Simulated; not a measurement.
TiNi:

```xyz
4
Lattice="2.8837 0.0000 0.0000 0.0000 4.1062 0.0000 -0.6446 0.0000 4.6227" Properties=species:S:1:pos:R:3 pbc="T T T"
Ni   -0.0011    3.0796    0.8080
Ni    2.2402    1.0266    3.8146
Ti    1.5161    1.0266    1.3017
Ti    0.7230    3.0796    3.3209
```

| Quantity | Value |
| --- | --- |
| Program | unnamed code |
| Task | single point |
| Functional | PBE |
| Potentials or basis | built-in PAW |
| Cutoff | 420 eV (not typed: the program's choice for these potentials) |
| k mesh | 9 × 7 × 6 |
| Occupations | fermi-dirac, width 0.05 eV |
| Spin | collinear spin, ferromagnetic start |
| Starting moments | [1.0, 1.0, 1.0, 1.0] μB |

On this cell: pressure 0.8 GPa; largest force 0.121 eV/Å; net moment 0.00 μB per cell; band gap on the k mesh none (metal or under the smearing width).

The same run follows on a disturbed copy (atoms moved at random, drawn with an rms of 0.05 Å):

```xyz
4
Lattice="2.8837 0.0000 0.0000 0.0000 4.1062 0.0000 -0.6446 0.0000 4.6227" Properties=species:S:1:pos:R:3 pbc="T T T"
Ni    0.0635    3.1214    0.8029
Ni    2.2285    0.9974    3.8365
Ti    1.4839    1.0058    1.2759
Ti    0.7072    3.0572    3.2803
```

Question: What changes?

Answer: The energy (extrapolated to zero smearing) moves by +8.3 meV/atom; pressure 1.3 GPa; largest force 0.561 eV/Å; net moment 0.00 μB per cell; band gap on the k mesh none (metal or under the smearing width).

Forces on the atoms (eV/Å):
```
Ni  -0.341 -0.438 -0.081
Ni  -0.087  0.213 -0.285
Ti   0.252  0.207  0.201
Ti   0.175  0.018  0.165
```

Stress tensor (GPa, compression positive):
```
 2.46 -0.01 -1.06
-0.01  0.01 -0.54
-1.06 -0.54  1.31
```

Caveats: the starting moments weren't kept.

Run times: of two timed runs behind this (PBE single point; inputs of 4 atoms), the shorter took 12 s of wall time and the longer 29 s, on 2 threads of Intel Xeon Platinum 8581C (Emerald Rapids). Launch command: `dft run input.yaml --threads 2 --pin off --max-ram 5120MiB --backend cpu --events-out ev --progress --plain --runs-dir out`. The hosts were shared with other jobs. The program was a development build.
